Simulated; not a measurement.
Something may be wrong with this calculation of Ta2C.

Contents of input.yaml:

```yaml
crystal:
  lattice:
    - [3.1059, 0.0, 0.0]
    - [-1.55295, 2.6897883016, 0.0]
    - [0.0, 0.0, 4.9464]
  atoms:
    - { symbol: Ta, position: [0.6666666667, 0.3333333333, 0.74799] }
    - { symbol: Ta, position: [0.3333333333, 0.6666666667, 0.25201] }
    - { symbol: C, position: [0.0, 0.0, 0.0] }
hamiltonian:
  xc: pbe
  pseudopotentials: { kind: paw }
kpoints:
  mp_grid: { grid: [6, 6, 3] }
scf:
  max_iter: 75
output:
  forces: true
  stress: true
  eigenvalues: true
```

Potentials or basis: built-in PAW.

Launch:

```bash
$ dft run input.yaml --threads 2 --pin off --max-ram 5632MiB --backend cpu --events-out ev --progress --plain --runs-dir out
```

Output:

```text
Error: YAML parse error: `scf.occupations.method` is required: fixed only where the cell keeps a band gap throughout the run, explicit beside scf.occupations.values (under evaluate: without them), else a smearing such as fermi_dirac (scf.occupations.width is optional; its entry in the input reference gives the default)
```

Diagnose the run.

The input was rejected before any iteration. The input holds a flaw that was put in on purpose: no occupation method (scf.occupations = left out).

Cost: the run behind this (3 atoms in its input) lasted 0.02 s of wall time on 2 threads of Arm Neoverse V1. The host was shared with other jobs. The program was a development build.
